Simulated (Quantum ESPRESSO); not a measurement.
# SnAu (Yuanjiangite) (P6_3/mmc) in Quantum ESPRESSO: a series of runs

Runs on SnAu (Yuanjiangite). Level: LDA. Tasks: single point, equation of state.

Program: Quantum ESPRESSO 7.5. These are calculated values, not measurements. Logs are shortened: lines on timing, memory, paths and dates and some standing lists are left out, and cuts for length are marked.

## Step 1: The structure

Symmetry: P6_3/mmc, No. 194, hexagonal system. Conventional cell: a = 4.314 Å, b = 4.314 Å, c = 5.512 Å, α = 90.00°, β = 90.00°, γ = 120.00°. Around Au (site symmetry -3m) lie 2 Au at 2.76 Å and 6 Sn at 2.85 Å. Sn (site symmetry -6m2) has 6 Au at 2.85 Å as nearest neighbours.

## Step 2: Single point, LDA, 20.88 Å³/atom

pw.in reads:

```
&CONTROL
  calculation = 'scf'
  prefix = 'pwscf'
  outdir = './tmp'
  pseudo_dir = './pseudo'
  tstress = .true.
  disk_io = 'nowf'
/
&SYSTEM
  ibrav = 0
  nat = 4
  ntyp = 2
  ecutwfc = 68
  ecutrho = 544
  nbnd = 34
  occupations = 'smearing'
  smearing = 'fd'
  degauss = 0.00367493
/
&ELECTRONS
  conv_thr = 8d-10
  electron_maxstep = 120
  mixing_beta = 0.5
/
ATOMIC_SPECIES
Au   196.9666 au_lda_v1.uspp.F.UPF
Sn   118.7100 sn_lda_v1.4.uspp.F.UPF
CELL_PARAMETERS angstrom
   4.2259344730    0.0000000000    0.0000000000
  -2.1129672365    3.6597666083    0.0000000000
   0.0000000000    0.0000000000    5.3994786312
ATOMIC_POSITIONS crystal
Au     0.0000000000    0.0000000000    0.5000000000
Au     0.0000000000    0.0000000000    0.0000000000
Sn     0.6666666667    0.3333333333    0.7500000000
Sn     0.3333333333    0.6666666667    0.2500000000
K_POINTS automatic
7 7 5 0 0 0
```

Potentials or basis: GBRV 1.5 LDA.

On the command line:

```bash
OMP_NUM_THREADS=1 mpirun -n 2 pw.x -nk 2 -in pw.in > pw.out
```

pw.out:

```text
This program is part of the open-source Quantum ESPRESSO suite
     for quantum simulation of materials; please cite
[... 13 lines left out ...]
     --------------------
     sticks:   dense  smooth     PW     G-vecs:    dense   smooth      PW
     Sum        2395    1189    349               120669    42641    6425

     Using Slab Decomposition

     bravais-lattice index     =            0
     lattice parameter (alat)  =       7.9859  a.u.
     unit-cell volume          =     563.5398 (a.u.)^3
     number of atoms/cell      =            4
     number of atomic types    =            2
     number of electrons       =        50.00
     number of Kohn-Sham states=           34
     kinetic-energy cutoff     =      68.0000  Ry
     charge density cutoff     =     544.0000  Ry
     scf convergence threshold =      8.0E-10
     mixing beta               =       0.5000
     number of iterations used =            8  plain     mixing
     Exchange-correlation=  SLA  PZ   NOGX NOGC
                           (   1   1   0   0   0   0   0)

     celldm(1)=   7.985859  celldm(2)=   0.000000  celldm(3)=   0.000000
     celldm(4)=   0.000000  celldm(5)=   0.000000  celldm(6)=   0.000000

     crystal axes: (cart. coord. in units of alat)
               a(1) = (   1.000000   0.000000   0.000000 )
               a(2) = (  -0.500000   0.866025   0.000000 )
               a(3) = (   0.000000   0.000000   1.277701 )

     reciprocal axes: (cart. coord. in units 2 pi/alat)
               b(1) = (  1.000000  0.577350 -0.000000 )
               b(2) = (  0.000000  1.154701  0.000000 )
               b(3) = (  0.000000 -0.000000  0.782656 )

     PseudoPot. # 1 for Au read from file:
     au_lda_v1.uspp.F.UPF
     Pseudo is Ultrasoft + core correction, Zval = 11.0
     Generated by new atomic code, or converted to UPF format
     Using radial grid of  985 points,  7 beta functions with:
                l(1) =   0
                l(2) =   0
                l(3) =   1
                l(4) =   1
                l(5) =   2
                l(6) =   2
                l(7) =   3
     Q(r) pseudized with  6 coefficients,  rinner =    1.900   1.900   1.900
                                                       1.900   1.900   1.900
                                                       1.900

     PseudoPot. # 2 for Sn read from file:
     sn_lda_v1.4.uspp.F.UPF
     Pseudo is Ultrasoft + core correction, Zval = 14.0
     Generated by new atomic code, or converted to UPF format
     Using radial grid of  891 points,  6 beta functions with:
                l(1) =   0
                l(2) =   0
                l(3) =   1
                l(4) =   1
                l(5) =   2
                l(6) =   2
     Q(r) pseudized with  8 coefficients,  rinner =    1.350   1.350   1.350
                                                       1.350   1.350

     atomic species   valence    mass     pseudopotential
     Au               11.00   196.96660     Au( 1.00)
     Sn               14.00   118.71000     Sn( 1.00)

     24 Sym. Ops., with inversion, found (12 have fractional translation)

   Cartesian axes

     site n.     atom                  positions (alat units)
         1        Au     tau(   1) = (   0.0000000   0.0000000   0.6388503  )
         2        Au     tau(   2) = (   0.0000000   0.0000000   0.0000000  )
         3        Sn     tau(   3) = (   0.5000000   0.2886751   0.9582754  )
         4        Sn     tau(   4) = (  -0.0000000   0.5773503   0.3194251  )

     number of k points=    24  Fermi-Dirac smearing, width (Ry)=  0.0037
                       cart. coord. in units 2pi/alat
        k(    1) = (   0.0000000   0.0000000   0.0000000), wk =   0.0081633
        k(    2) = (   0.0000000   0.0000000   0.1565312), wk =   0.0163265
        k(    3) = (   0.0000000   0.0000000   0.3130624), wk =   0.0163265
        k(    4) = (   0.0000000   0.1649572   0.0000000), wk =   0.0489796
        k(    5) = (   0.0000000   0.1649572   0.1565312), wk =   0.0979592
        k(    6) = (   0.0000000   0.1649572   0.3130624), wk =   0.0979592
[... 16 lines left out ...]
        k(   23) = (   0.2857143   0.4948717   0.1565312), wk =   0.0979592
        k(   24) = (   0.2857143   0.4948717   0.3130624), wk =   0.0979592

     Dense  grid:   120669 G-vectors     FFT dimensions: (  60,  60,  80)

     Smooth grid:    42641 G-vectors     FFT dimensions: (  45,  45,  54)

     Initial potential from superposition of free atoms

     starting charge      47.9998, renormalised to      50.0000
     Starting wfcs are   36 randomized atomic wfcs

     Self-consistent Calculation

     iteration #  1     ecut=    68.00 Ry     beta= 0.50
     Davidson diagonalization with overlap
     ethr =  1.00E-02,  avg # of iterations =  5.9

     total energy              =    -546.97638387 Ry
     estimated scf accuracy    <       2.18231779 Ry

     iteration #  2     ecut=    68.00 Ry     beta= 0.50
     Davidson diagonalization with overlap
     ethr =  4.36E-03,  avg # of iterations =  2.0

     total energy              =    -547.57712385 Ry
     estimated scf accuracy    <       0.58071518 Ry

     iteration #  3     ecut=    68.00 Ry     beta= 0.50
     Davidson diagonalization with overlap
     ethr =  1.16E-03,  avg # of iterations =  2.2

     total energy              =    -547.69280590 Ry
     estimated scf accuracy    <       0.00522730 Ry

     iteration #  4     ecut=    68.00 Ry     beta= 0.50
     Davidson diagonalization with overlap
     ethr =  1.05E-05,  avg # of iterations =  7.5

     total energy              =    -547.69733326 Ry
     estimated scf accuracy    <       0.00163586 Ry

     iteration #  5     ecut=    68.00 Ry     beta= 0.50
     Davidson diagonalization with overlap
     ethr =  3.27E-06,  avg # of iterations =  2.0

     total energy              =    -547.69766025 Ry
     estimated scf accuracy    <       0.00018037 Ry

     iteration #  6     ecut=    68.00 Ry     beta= 0.50
     Davidson diagonalization with overlap
     ethr =  3.61E-07,  avg # of iterations =  2.4

     total energy              =    -547.69771813 Ry
     estimated scf accuracy    <       0.00000288 Ry

     iteration #  7     ecut=    68.00 Ry     beta= 0.50
     Davidson diagonalization with overlap
     ethr =  5.76E-09,  avg # of iterations =  6.4

     total energy              =    -547.69772411 Ry
     estimated scf accuracy    <       0.00000012 Ry

     iteration #  8     ecut=    68.00 Ry     beta= 0.50
     Davidson diagonalization with overlap
     ethr =  2.48E-10,  avg # of iterations =  3.1

     total energy              =    -547.69772417 Ry
     estimated scf accuracy    <       0.00000001 Ry

     iteration #  9     ecut=    68.00 Ry     beta= 0.50
     Davidson diagonalization with overlap
     ethr =  2.27E-11,  avg # of iterations =  3.6

     total energy              =    -547.69772417 Ry
     estimated scf accuracy    <          2.3E-09 Ry

     iteration # 10     ecut=    68.00 Ry     beta= 0.50
     Davidson diagonalization with overlap
     ethr =  4.55E-12,  avg # of iterations =  2.2

     End of self-consistent calculation

          k = 0.0000 0.0000 0.0000 (  5331 PWs)   bands (ev):

    -8.0263  -8.0263  -8.0026  -8.0026  -7.9917  -7.9917  -7.9721  -7.9484
    -7.9398  -7.9398   1.9248   6.2752   6.8441   6.8441   6.8686   6.8843
     7.7539   7.7539   8.5493   8.5493   9.6045   9.6045  12.7903  14.4228
    14.4228  16.5127  17.0820  17.1640  17.1640  17.8972  19.5866  19.5866
    21.2376  21.4071

          k = 0.0000 0.0000 0.1565 (  5337 PWs)   bands (ev):

    -8.0237  -8.0237  -8.0046  -8.0046  -7.9872  -7.9872  -7.9694  -7.9503
    -7.9453  -7.9453   2.1623   5.3199   6.5557   7.0013   7.0013   7.8611
     7.8611   8.1706   8.4021   8.4021   9.2806   9.2806  12.5598  14.8722
    14.8722  16.2293  17.0658  17.0770  17.0770  18.1194  19.5092  19.5092
    20.2055  20.6707

          k = 0.0000 0.0000 0.3131 (  5372 PWs)   bands (ev):

    -8.0172  -8.0172  -8.0100  -8.0100  -7.9751  -7.9751  -7.9630  -7.9590
    -7.9590  -7.9556   2.8507   3.9304   7.3243   7.4330   7.4330   7.9854
     7.9854   8.1703   8.1703   8.2159   8.6669   8.6669  13.0926  14.6322
    15.8337  15.8337  16.6834  16.6834  18.3265  18.4685  19.2379  19.4655
    19.4655  19.8208

          k = 0.0000 0.1650 0.0000 (  5348 PWs)   bands (ev):

    -8.0255  -8.0206  -8.0035  -7.9982  -7.9969  -7.9888  -7.9659  -7.9483
    -7.9448  -7.9401   2.1759   5.9238   6.2620   6.8618   7.1494   7.6626
     7.7982   8.0103   8.4579   8.5917   9.5869   9.6064  12.4964  12.7122
    13.6877  15.4937  17.6146  17.6498  18.1665  18.4001  19.3828  20.2022
    20.2712  20.6030

          k = 0.0000 0.1650 0.1565 (  5346 PWs)   bands (ev):

    -8.0225  -8.0210  -8.0054  -8.0004  -7.9908  -7.9847  -7.9648  -7.9511
    -7.9464  -7.9453   2.4105   5.2984   6.5454   6.9656   7.0194   7.7613
     7.8882   8.3081   8.4627   8.5919   9.2470   9.2703  12.4973  13.0328
    14.1400  15.3479  17.0118  17.2219  17.8543  18.6945  18.8730  20.0580
    20.6750  20.8997

          k = 0.0000 0.1650 0.3131 (  5353 PWs)   bands (ev):

    -8.0184  -8.0151  -8.0117  -8.0067  -7.9774  -7.9733  -7.9658  -7.9582
    -7.9548  -7.9506   3.0838   4.1105   7.2762   7.3341   7.4524   7.7639
     7.9639   8.1865   8.2608   8.3193   8.6462   8.6672  13.0545  13.6843
    14.9260  15.1428  15.8588  16.2681  17.7829  18.3451  19.5579  20.2462
    20.6963  20.9148
[... 115 lines left out ...]
    -8.0110  -8.0037  -8.0030  -7.9981  -7.9873  -7.9855  -7.9712  -7.9594
    -7.9363  -7.9344   4.7458   4.9418   6.6131   7.2837   7.4711   7.6109
     8.0277   8.4745   8.5512   8.6033   8.6860   8.9274   9.5560   9.9786
    12.0612  13.2019  16.4894  17.7579  18.1622  18.9253  21.6675  22.0230
    22.3156  23.4027

          k = 0.2857 0.4949 0.0000 (  5350 PWs)   bands (ev):

    -8.0461  -8.0089  -7.9969  -7.9903  -7.9896  -7.9784  -7.9686  -7.9423
    -7.9399  -7.9275   4.4934   4.8772   5.5612   6.8550   7.0997   8.0117
     8.1702   8.3435   8.6475   9.3921   9.4527   9.5516   9.5831  11.7936
    12.6070  14.1759  14.7184  15.0834  15.5239  19.4639  20.7371  22.4312
    23.0192  24.2805

          k = 0.2857 0.4949 0.1565 (  5337 PWs)   bands (ev):

    -8.0356  -8.0052  -7.9982  -7.9947  -7.9870  -7.9805  -7.9707  -7.9399
    -7.9396  -7.9368   4.6294   4.9050   5.8438   6.9864   7.1908   7.9566
     8.2131   8.2382   8.6297   9.0082   9.2089   9.6156   9.9581  10.5050
    12.0834  12.9837  15.3860  16.6680  17.3254  19.5605  21.0154  21.8950
    22.3775  23.7008

          k = 0.2857 0.4949 0.3131 (  5307 PWs)   bands (ev):

    -8.0094  -8.0020  -7.9993  -7.9918  -7.9868  -7.9823  -7.9792  -7.9672
    -7.9354  -7.9344   4.8458   4.9326   6.7586   7.3165   7.3491   7.9022
     7.9299   8.3925   8.4563   8.5687   8.5854   8.8604   9.9516  10.4146
    11.2907  11.8534  17.4993  18.6616  19.3242  19.6087  20.8226  21.4761
    21.8575  22.7013

     the Fermi energy is    13.5318 ev

!    total energy              =    -547.69772417 Ry
     estimated scf accuracy    <          1.5E-10 Ry
     smearing contrib. (-TS)   =      -0.00093083 Ry
     internal energy E=F+TS    =    -547.69679335 Ry

     The total energy is F=E-TS. E is the sum of the following terms:
     one-electron contribution =     -91.35164095 Ry
     hartree contribution      =      94.04055345 Ry
     xc contribution           =    -209.27547937 Ry
     ewald contribution        =    -341.11022648 Ry

     convergence has been achieved in  10 iterations

     Computing stress (Cartesian axis) and pressure

          total   stress  (Ry/bohr**3)                   (kbar)     P=       52.76
   0.00031566  -0.00000000   0.00000000           46.44       -0.00        0.00
  -0.00000000   0.00031566   0.00000000           -0.00       46.44        0.00
   0.00000000   0.00000000   0.00044460            0.00        0.00       65.40

=------------------------------------------------------------------------------=
   JOB DONE.
=------------------------------------------------------------------------------=
```

It took 42 s on 2 MPI ranks of Intel Xeon 6975P-C (Granite Rapids), shared host; peak memory 1 GiB.

Results:

| Property | Result |
| --- | --- |
| Free energy | -7451.8072 eV |
| Pressure | 5.3 GPa |
| Band gap on the k mesh | none (metal or under the smearing width) |

## Step 3: Single point, LDA, 21.32 Å³/atom

pw.in, as its differences from that of step 2:

```diff
@@ -28,5 +28,5 @@
 CELL_PARAMETERS angstrom
-   4.2259344730    0.0000000000    0.0000000000
-  -2.1129672365    3.6597666083    0.0000000000
-   0.0000000000    0.0000000000    5.3994786312
+   4.2556955555    0.0000000000    0.0000000000
+  -2.1278477777    3.6855404618    0.0000000000
+   0.0000000000    0.0000000000    5.4375043815
 ATOMIC_POSITIONS crystal
```

Potentials or basis: GBRV 1.5 LDA.

On the command line:

```bash
OMP_NUM_THREADS=1 mpirun -n 2 pw.x -nk 2 -in pw.in > pw.out
```

Wall time 42 s (2 MPI ranks of Intel Xeon 6975P-C (Granite Rapids), shared host); peak memory 1 GiB.

It converged, with:

| Property | Result |
| --- | --- |
| Free energy | -7451.8537 eV |
| Pressure | 2.8 GPa |
| Band gap on the k mesh | none (metal or under the smearing width) |

## Step 4: Single point, LDA, 21.77 Å³/atom

pw.in, as its differences from that of step 3:

```diff
@@ -28,5 +28,5 @@
 CELL_PARAMETERS angstrom
-   4.2556955555    0.0000000000    0.0000000000
-  -2.1278477777    3.6855404618    0.0000000000
-   0.0000000000    0.0000000000    5.4375043815
+   4.2850461075    0.0000000000    0.0000000000
+  -2.1425230537    3.7109587854    0.0000000000
+   0.0000000000    0.0000000000    5.4750055967
 ATOMIC_POSITIONS crystal
```

On the command line:

```bash
OMP_NUM_THREADS=1 mpirun -n 2 pw.x -nk 2 -in pw.in > pw.out
```

It took 46 s on 2 MPI ranks of Intel Xeon 6975P-C (Granite Rapids), shared host; peak memory 1 GiB.

It converged, with:

| Quantity | Value |
| --- | --- |
| Free energy | -7451.8744 eV |
| Pressure | 0.6 GPa |
| Band gap on the k mesh | none (metal or under the smearing width) |

## Step 5: Single point, LDA, 22.21 Å³/atom

pw.in, as its differences from that of step 4:

```diff
@@ -28,5 +28,5 @@
 CELL_PARAMETERS angstrom
-   4.2850461075    0.0000000000    0.0000000000
-  -2.1425230537    3.7109587854    0.0000000000
-   0.0000000000    0.0000000000    5.4750055967
+   4.3140000000    0.0000000000    0.0000000000
+  -2.1570000000    3.7360335919    0.0000000000
+   0.0000000000    0.0000000000    5.5120000000
 ATOMIC_POSITIONS crystal
```

On the command line:

```bash
OMP_NUM_THREADS=1 mpirun -n 2 pw.x -nk 2 -in pw.in > pw.out
```

Wall time 46 s (2 MPI ranks of Intel Xeon 6975P-C (Granite Rapids), shared host); peak memory 1.1 GiB.

The run converged. Its results:

```yaml
Free_energy: -7451.8726 eV
Pressure: -1.3 GPa
Band_gap_on_the_k_mesh: none (metal or under the smearing width)
```

## Step 6: Single point, LDA, 22.65 Å³/atom

pw.in, as its differences from that of step 5:

```diff
@@ -28,5 +28,5 @@
 CELL_PARAMETERS angstrom
-   4.3140000000    0.0000000000    0.0000000000
-  -2.1570000000    3.7360335919    0.0000000000
-   0.0000000000    0.0000000000    5.5120000000
+   4.3425703690    0.0000000000    0.0000000000
+  -2.1712851845    3.7607762573    0.0000000000
+   0.0000000000    0.0000000000    5.5485043751
 ATOMIC_POSITIONS crystal
```

Potentials or basis: GBRV 1.5 LDA.

On the command line:

```bash
OMP_NUM_THREADS=1 mpirun -n 2 pw.x -nk 2 -in pw.in > pw.out
```

Wall time 50 s (2 MPI ranks of Intel Xeon 6975P-C (Granite Rapids), shared host); peak memory 1.1 GiB.

The run converged. Its results:

```yaml
Free_energy: -7451.8513 eV
Pressure: -2.9 GPa
Band_gap_on_the_k_mesh: none (metal or under the smearing width)
```

## Step 7: Single point, LDA, 23.10 Å³/atom

pw.in, as its differences from that of step 6:

```diff
@@ -28,5 +28,5 @@
 CELL_PARAMETERS angstrom
-   4.3425703690    0.0000000000    0.0000000000
-  -2.1712851845    3.7607762573    0.0000000000
-   0.0000000000    0.0000000000    5.5485043751
+   4.3707696681    0.0000000000    0.0000000000
+  -2.1853848340    3.7851975666    0.0000000000
+   0.0000000000    0.0000000000    5.5845346339
 ATOMIC_POSITIONS crystal
```

On the command line:

```bash
OMP_NUM_THREADS=1 mpirun -n 2 pw.x -nk 2 -in pw.in > pw.out
```

It took 50 s on 2 MPI ranks of Intel Xeon 6975P-C (Granite Rapids), shared host; peak memory 1.1 GiB.

It converged, with:

| Property | Result |
| --- | --- |
| Free energy | -7451.8128 eV |
| Pressure | -4.4 GPa |
| Band gap on the k mesh | none (metal or under the smearing width) |

## Step 8: Single point, LDA, 23.54 Å³/atom

pw.in, as its differences from that of step 7:

```diff
@@ -28,5 +28,5 @@
 CELL_PARAMETERS angstrom
-   4.3707696681    0.0000000000    0.0000000000
-  -2.1853848340    3.7851975666    0.0000000000
-   0.0000000000    0.0000000000    5.5845346339
+   4.3986097159    0.0000000000    0.0000000000
+  -2.1993048580    3.8093077553    0.0000000000
+   0.0000000000    0.0000000000    5.6201058772
 ATOMIC_POSITIONS crystal
```

On the command line:

```bash
OMP_NUM_THREADS=1 mpirun -n 2 pw.x -nk 2 -in pw.in > pw.out
```

Wall time 51 s (2 MPI ranks of Intel Xeon 6975P-C (Granite Rapids), shared host); peak memory 1.1 GiB.

Results (log left out):

```yaml
Free_energy: -7451.7588 eV
Pressure: -5.7 GPa
Band_gap_on_the_k_mesh: none (metal or under the smearing width)
```

## Step 9: Equation of state, LDA

Potentials or basis: GBRV 1.5 LDA.

This step only gathers the single runs of the series.

Results:

```
Equilibrium volume                        : 21.95 Å³/atom
Bulk modulus at fixed shape and positions : 95 GPa
Pressure derivative of the bulk modulus   : 5.4 (rough: it moves with the points fitted)
```

Energy against volume, from the lowest point:
```tsv
volume (Å³/atom)	energy (meV/atom)
20.877	16.80
21.321	5.16
21.765	0.00
22.210	0.44
22.654	5.76
23.098	15.38
23.542	28.89
```

Caveat: the cell was scaled at fixed shape and fractional positions, which overstates the stiffness of a crystal with free parameters, most of all of layers and chains. The run has no spin-orbit coupling, so splittings on Au are missing.
